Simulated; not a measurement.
ZrOs under changes of volume

One of the cells (17.371 Å³/atom); the others are scaled copies at fixed shape and fractional positions:

```
CELL_PARAMETERS angstrom
3.26300 0.00000 0.00000
0.00000 3.26300 0.00000
0.00000 0.00000 3.26300
ATOMIC_POSITIONS crystal
Os 0.00000 0.00000 0.00000
Zr 0.50000 0.50000 0.50000
```

| Item | Value |
| --- | --- |
| Program | unnamed code |
| Functional | PBE |
| Potentials or basis | built-in PAW |
| Cutoff | 420 eV (not typed: the program's choice for these potentials) |
| k mesh | 8 × 8 × 8 |
| Occupations | fermi-dirac, width 0.05 eV |
| Spin | no spin polarisation |

| volume (Å³/atom) | energy over the lowest point (meV/atom) | pressure (GPa) |
| --- | --- | --- |
| 16.329 | ? | ? |
| 16.676 | 39.40 | 13.2 |
| 17.023 | 16.15 | 8.2 |
| 17.371 | 3.26 | 3.6 |
| 17.718 | 0.00 | -0.7 |
| 18.066 | 5.58 | -4.5 |
| 18.413 | 19.21 | -8.0 |

**Question.** What does the run at 16.329 Å³/atom give?

**Answer.** Energy over the lowest point 73.94 meV/atom; pressure 18.8 GPa.

Worked out: A Birch-Murnaghan fit of order 3 (a polynomial in V^(-2/3)) to the other rows has its minimum at 17.67 Å³/atom with B0 = V·E''(V) = 209 GPa and B' = 3.3. It gives 73.99 meV/atom at 16.329 Å³/atom, against the run's 73.94, and -dE/dV = 18.7 GPa, against 18.8.

Energies are extrapolated to zero smearing.

Cost: 7 timed runs behind this (PBE single point; inputs of 2 atoms) took 0.75 to 1.1 s of wall time each (median 0.78 s), on 2 threads of Arm Neoverse V1. Launch command: `dft run input.yaml --threads 2 --pin off --max-ram 5120MiB --backend cpu --events-out ev --progress --plain --runs-dir out`. The hosts were shared, and the program was a development build.
